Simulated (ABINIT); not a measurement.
TaN:

```
Ta N
1.0
     0.00000    2.21132    2.21132
     2.21132    0.00000    2.21132
     2.21132    2.21132    0.00000
Ta N
1 1
Direct
  0.50000 0.50000 0.50000
  0.00000 0.00000 0.00000
```

The cell comes from a database or a generator and needn't be the stable form of this composition.

Program: ABINIT 10.8.3 (patched build). Alike in all runs: task single point; potentials or basis JTH PAW PBE v2.0; no spin polarisation; cell as given; k mesh 10 × 10 × 10; cutoff (eV) 844; smearing fermi-dirac 0.05 eV.

Task: Order these runs on this cell by their pressure, lowest first.
A. level BLYP
B. level PW91
C. level LDA
D. level PBEsol
E. level RPBE

Result: C (-16.8 GPa), D (-10.5 GPa), B (-1.5 GPa), E (2.9 GPa), A (10.0 GPa).

Caveats: the PAW data sets were made with another functional, which shifts forces and pressure a little.

Cost: 5 timed runs behind this (inputs of 2 atoms) took 37 to 45 s of wall time each (median 38 s), on one thread of Arm Neoverse V2. The hosts were shared with other jobs.
